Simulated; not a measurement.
Structure: a 6-atom cell of RbOH (P2_1/m) from a materials database, at its r2SCAN minimum. It is monoclinic, P2_1/m (No. 11); a = 4.156 Å, b = 4.180 Å, c = 5.966 Å, β = 103.6° in the conventional setting, 16.79 Å³ an atom. Around Rb lie 6 O at 2.79–3.30 Å and 1 H at 2.79 Å; around H lie 1 O at 0.96 Å and 1 Rb at 2.79 Å; around O lie 1 H at 0.96 Å and 6 Rb at 2.79–3.30 Å.

```cif
data_structure
_symmetry_space_group_name_H-M 'P2_1/m'
_symmetry_Int_Tables_number 11
_cell_length_a 4.1564
_cell_length_b 4.1801
_cell_length_c 5.9659
_cell_angle_alpha 90.000
_cell_angle_beta 103.622
_cell_angle_gamma 90.000
_cell_volume 100.74
loop_
_atom_site_label
_atom_site_type_symbol
_atom_site_symmetry_multiplicity
_atom_site_Wyckoff_symbol
_atom_site_fract_x
_atom_site_fract_y
_atom_site_fract_z
_atom_site_occupancy
Rb1 Rb 2 e 0.17468 0.25000 0.28763 1
H1 H 2 e 0.47628 0.25000 0.91677 1
O1 O 2 e 0.32295 0.25000 0.76817 1
```

3 runs of a PAW code on this cell differ in the functional (and in the settings that go with it). Levels are in eV from each run's valence top; v1 is the last filled band, c1 the first empty one.

Run A, mean stress +1.7 GPa (compression positive):
```
point     v2     v1    c1    c2
    Γ  -0.14  -0.06  3.32  5.32
    Z  -0.48  -0.48  5.89  5.89
    D  -0.53  -0.53  6.20  6.20
    B  -0.31   0.00  4.87  5.53
    A  -0.71  -0.36  5.86  6.15
    E  -0.29  -0.29  6.39  6.39
```

Run B, mean stress +0.4 GPa (compression positive):
```
point     v2     v1    c1    c2
    Γ  -0.15  -0.06  5.68  7.68
    Z  -0.51  -0.51  8.37  8.37
    D  -0.57  -0.57  8.67  8.67
    B  -0.33   0.00  7.34  7.92
    A  -0.75  -0.39  8.42  8.57
    E  -0.29  -0.29  8.90  8.90
```

Run C, mean stress +1.1 GPa (compression positive):
```
point     v2     v1     c1     c2
    Γ  -0.14  -0.09  13.19  15.06
    Z  -0.54  -0.54  16.11  16.11
    D  -0.62  -0.62  16.30  16.30
    B  -0.32   0.00  15.14  15.40
    A  -0.79  -0.44  16.07  16.34
    E  -0.25  -0.25  16.42  16.42
```

Task: Match the runs to PBE, PBE0, Hartree-Fock.

Result: A is PBE, B is PBE0, C is Hartree-Fock. In order of the gap: PBE 3.32, PBE0 5.68, Hartree-Fock 13.19 eV.

No spin polarisation and no zero-point or thermal motion.

Spin-orbit coupling is left out.

The program warns that its thresholds are loose for a hybrid's stress.

The meshes of the hybrids are coarse, so their gaps aren't converged to the digits shown.

Time and hardware: 5 timed runs behind this (inputs of 6 atoms) needed 2.7 to 64 s of wall time each (median 37 s), on 4 threads of AMD EPYC 7R43 (Zen 3). Of these: PBE band structure, 2.7 s; PBE relaxation, 33 s; r2SCAN relaxation, 37 s; PBE0 single point, 57 s. Launch command: `dft run input.yaml --threads 4 --pin off --max-ram 5529MiB --backend cpu --events-out ev --progress --plain --runs-dir out`. The times give a sense of scale, and aren't a controlled comparison. The hosts were shared with other jobs. The program was a development build.
